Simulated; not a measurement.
Crystal: ZnF2.

```
CELL_PARAMETERS angstrom
4.70480 0.00000 0.00000
0.00000 4.70480 0.00000
0.00000 0.00000 3.13380
ATOMIC_POSITIONS crystal
Zn 0.50000 0.50000 0.50000
Zn 0.00000 0.00000 0.00000
F 0.80240 0.19760 0.50000
F 0.69760 0.69760 0.00000
F 0.19760 0.80240 0.50000
F 0.30240 0.30240 0.00000
```

Base run:

- Program: an electronic-structure code
- Functional: LDA
- Potentials or basis: all-electron LAPW, scalar-relativistic
- Cutoff: 390 eV
- Density cutoff: 1559 eV
- Basis error allowed: 0.002 eV/atom
- k mesh: 6 × 6 × 9
- Occupations: fermi-dirac, width 0.05 eV
- Spin: no spin polarisation

Its results: band gap on the k mesh 3.35 eV, direct; pressure -5.8 GPa; largest force 0.115 eV/Å.

Task: The run is repeated on the same cell with these changes: functional from LDA to PBE. What comes out?

Result: Band gap on the k mesh 3.58 eV, direct; pressure 5.8 GPa; largest force 0.020 eV/Å.

PBE binds less tightly than LDA, so the same cell stands under more pressure.

Not every run made on this cell is shown here.

Wall times with 6 atoms in the input: LDA band structure, 29 s; PBE band structure, 30 s. They ran on 4 threads of Arm Neoverse V1. The times give a sense of scale, and aren't a controlled comparison. The hosts were shared, so the times are rough. The program was a development build.
